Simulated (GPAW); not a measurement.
# Ag: equation of state with r2SCAN

The system is Ag.

```
Ag
1.0
     0.00000    2.04275    2.04275
     2.04275    0.00000    2.04275
     2.04275    2.04275    0.00000
Ag
1
Direct
  0.00000 0.00000 0.00000
```

```json
{"Program": "GPAW 26.7.0", "Task": "equation of state", "Functional": "r2SCAN", "Potentials or basis": "GPAW PAW data sets (gpaw-data 1.2.1)", "Cutoff": "600 eV", "Basis": "pw", "k mesh": "11 × 11 × 11", "Occupations": "fermi-dirac, width 0.05 eV", "Spin": "no spin polarisation"}
```

```json
{"Equilibrium volume": "17.32 Å³/atom (rough: see the caveat)", "Bulk modulus": "101 GPa (rough)"}
```

Energy against volume, from the lowest point:
```tsv
volume (Å³/atom)	energy (meV/atom)
16.025	37.50
16.366	19.11
16.707	7.49
17.048	1.36
17.389	0.00
17.730	2.77
18.071	9.13
```

Wall time 5.3 min on 1 thread of Arm Neoverse V2, on a shared host, peak memory 0.72 GiB.

Caveat: the PAW data sets were made with another functional, which shifts forces and pressure a little.
